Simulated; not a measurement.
Input and command of a calculation (plane waves; scalar-relativistic PAW potentials unless the input names others):

```yaml
crystal:
  lattice:
    - [7.0438288577, 0.0, 0.0]
    - [0.0, 4.1947561682, 0.0]
    - [0.0, 0.0, 8.0468652642]
  atoms:
    - { symbol: Mg, position: [0.0325061949, 0.25, 0.8350142227] }
    - { symbol: Mg, position: [0.5325061949, 0.25, 0.6649857773] }
    - { symbol: Mg, position: [0.9674938051, 0.75, 0.1649857773] }
    - { symbol: Mg, position: [0.4674938051, 0.75, 0.3350142227] }
    - { symbol: Mg, position: [0.1395028322, 0.25, 0.4392063926] }
    - { symbol: Mg, position: [0.6395028322, 0.25, 0.0607936074] }
    - { symbol: Mg, position: [0.8604971678, 0.75, 0.5607936074] }
    - { symbol: Mg, position: [0.3604971678, 0.75, 0.9392063926] }
    - { symbol: Si, position: [0.2529997659, 0.25, 0.12613575] }
    - { symbol: Si, position: [0.7529997659, 0.25, 0.37386425] }
    - { symbol: Si, position: [0.7470002341, 0.75, 0.87386425] }
    - { symbol: Si, position: [0.2470002341, 0.75, 0.62613575] }
basis:
  ecutwfc: 420
kpoints:
  mp_grid: { grid: [6, 10, 6] }
hamiltonian:
  xc: pbe
  hubbard: { sites: [{ species: Si, l: p, u_eff: 40.0 }] }
scf:
  occupations: { method: gaussian, width: 0.1 }
  max_iter: 80
output:
  forces: true
  eigenvalues: true
  stress: true
```

```bash
dft run input.yaml --threads 1 --pin off --max-ram 2560MiB --backend cpu --events-out ev --progress --plain --runs-dir out
```

Abridged log:
```
Mg: projections on atomic orbitals take those of the free atom [He] 2s2 2p6 3s2, of charge +0.00 (hamiltonian.pseudopotentials.projection_atoms); the dataset's partial waves leave at most 2.0e-8 of an orbital's norm unspanned inside its sphere
Si: projections on atomic orbitals take those of the free atom [Ne] 3s2 3p2, of charge +0.00 (hamiltonian.pseudopotentials.projection_atoms); the dataset's partial waves leave at most 6.1e-8 of an orbital's norm unspanned inside its sphere
Pseudopotentials: kind: paw
Pseudopotential: Mg, paw, valence charge 10, recommended cutoff 420 eV (normal)
Pseudopotential: Si, paw, valence charge 4, recommended cutoff 420 eV (normal)
Functional definition: PBE
Crystal: 12 atoms, lattice volume = 237.762 Å³
Basis set: ecut = 420 eV, 4647 PW (Γ), exchange–correlation on 96×60×108 points (8 copies of the dense FFT grid, shifted against one another)
Bands: 60, of which v1, the nominal top of the filled ones, is band 48 counted from 1 (47 counted from 0)
Symmetry: 8 space group operations
Space group: Pnma (ITA 62), of the structure as read, at distance tolerance 6.2e-5 Å
k-points: 96 of 360
Initial density: superposition of atomic densities (chi_scale 0.1, normalization cell, long waves of neutral atoms under a Hubbard term (reshape's long-wave potential 0.00 eV rms, cloud 2.52 Å wide))
Initial wavefunctions: pseudopotential atomic-orbital guess
Functional: x = pbe(κ = 0.804, μ = 0.21951497), c = pbe(β = 0.06672455)
SCF iter   1: F=—  HF=-17809.499645 eV  |F-HF|=—  |Δ(HF+E_count)|=         —  Δρ=4.91e-2  dr2=1.49e1  ethr=3.10e-3  ⟨swp⟩=11.2  Hψ=31503  notcnv=0
SCF iter   2: F=—  HF=-17817.530153 eV  |F-HF|=—  |Δ(HF+E_count)|=    8.03e0  Δρ=3.91e-2  dr2=9.74e0  ethr=3.10e-3  ⟨swp⟩=5.1  Hψ=11432  notcnv=0  defer=394
SCF iter   3: F=—  HF=-17832.402768 eV  |F-HF|=—  |Δ(HF+E_count)|=    1.49e1  Δρ=2.06e-2  dr2=2.69e0  ethr=3.10e-3  ⟨swp⟩=7.5  Hψ=17725  notcnv=0  defer=417
SCF iter   4: F=—  HF=-17831.735793 eV  |F-HF|=—  |Δ(HF+E_count)|=   6.67e-1  Δρ=3.58e-3  dr2=5.62e-2  ethr=2.80e-3  ⟨swp⟩=8.3  Hψ=16326  notcnv=0  defer=411
SCF iter   5: F=—  HF=-17833.394795 eV  |F-HF|=—  |Δ(HF+E_count)|=    1.66e0  Δρ=2.16e-3  dr2=1.84e-2  ethr=5.86e-5  ⟨swp⟩=6.1  Hψ=16201  notcnv=0  defer=372
SCF iter   6: F=—  HF=-17833.599563 eV  |F-HF|=—  |Δ(HF+E_count)|=   2.05e-1  Δρ=7.83e-4  dr2=2.19e-3  ethr=1.92e-5  ⟨swp⟩=5.2  Hψ=14200  notcnv=0  defer=350
SCF iter   7: F=—  HF=-17833.594109 eV  |F-HF|=—  |Δ(HF+E_count)|=   5.45e-3  Δρ=3.58e-4  dr2=6.50e-4  ethr=2.28e-6  ⟨swp⟩=4.8  Hψ=13199  notcnv=0  defer=337
SCF iter   8: F=—  HF=-17833.596771 eV  |F-HF|=—  |Δ(HF+E_count)|=   2.66e-3  Δρ=2.06e-4  dr2=2.22e-4  ethr=6.77e-7  ⟨swp⟩=4.1  Hψ=9162  notcnv=0  defer=335
SCF iter   9: F=—  HF=-17833.598856 eV  |F-HF|=—  |Δ(HF+E_count)|=   2.09e-3  Δρ=9.02e-5  dr2=4.29e-5  ethr=2.31e-7  ⟨swp⟩=4.6  Hψ=11707  notcnv=0  defer=333
SCF iter  10: F=—  HF=-17833.599535 eV  |F-HF|=—  |Δ(HF+E_count)|=   6.79e-4  Δρ=2.16e-5  dr2=2.30e-6  ethr=4.47e-8  ⟨swp⟩=4.9  Hψ=13590  notcnv=0  defer=337
SCF iter  11: F=-17833.599560 eV  HF=-17833.599560 eV  |F-HF|=4.31e-8  |Δ(HF+E_count)|=   2.49e-5  Δρ=2.50e-6  dr2=2.62e-8  ethr=1.04e-10  ⟨swp⟩=31.3  Hψ=62416  notcnv=0
SCF 1 converged in 11 iterations: F = -17833.599560 eV  dr2 = 2.62e-8
SCF converged after 11 iterations
Free energy (F): -17833.599560 eV
Harris-Foulkes:  -17833.599560 eV  (|F-HF|=4.31e-8)
Internal energy: -17833.569875 eV  (E = F + TS)
E sigma→0 (E₀):  -17833.584718 eV
Entropy (-TS):   -0.029686 eV (-2.474 meV/atom)
Fermi energy:    9.986058 eV
--- Forces (eV/Å), atoms counted from 1 ---
  atom   1  Mg    -0.16321128     0.00000000    -0.65316135
  atom   2  Mg    -0.16321128     0.00000000     0.65316135
  atom   3  Mg     0.16321128     0.00000000     0.65316135
  atom   4  Mg     0.16321128     0.00000000    -0.65316135
  atom   5  Mg     0.14002265     0.00000000     0.43426902
  atom   6  Mg     0.14002265     0.00000000    -0.43426902
  atom   7  Mg    -0.14002265     0.00000000    -0.43426902
  atom   8  Mg    -0.14002265     0.00000000     0.43426902
  atom   9  Si    -0.59401270     0.00000000     1.03779012
  atom  10  Si    -0.59401270     0.00000000    -1.03779012
  atom  11  Si     0.59401270     0.00000000    -1.03779012
  atom  12  Si     0.59401270     0.00000000     1.03779012
--- Stress (GPa, compression-positive) ---
       45.551532       0.000000       0.000000
        0.000000      50.259622       0.000000
        0.000000       0.000000      53.935320
  P = ⅓ Tr σ = 49.9155 GPa (499.155 kbar)
Occupation matrices written to <dir>
```

Task: Find the fault.

Result: The fault is an enormous or negative U (hamiltonian.hubbard: not typed → {"sites": [{"species": "Si", "l": "p", "u_eff": 40.0}]}, the first being the value of the sound run). Setting it back cures it. The run converged all the same, with an energy at zero smearing 8.4 eV/atom above the reference's (the Hamiltonian itself differs), pressure 49.92 GPa, largest force 1.196 eV/Å, no gap on the mesh, so convergence alone doesn't show that an input is right. A reference run on usual settings, whose relaxation ended at this geometry, converged, and the end of its own relaxation has pressure -0.02 GPa, largest force 0.009 eV/Å, no gap on the mesh.

The run took 2.6 min on 1 thread of Arm Neoverse V1 (shared host), peak memory 1.7 GiB.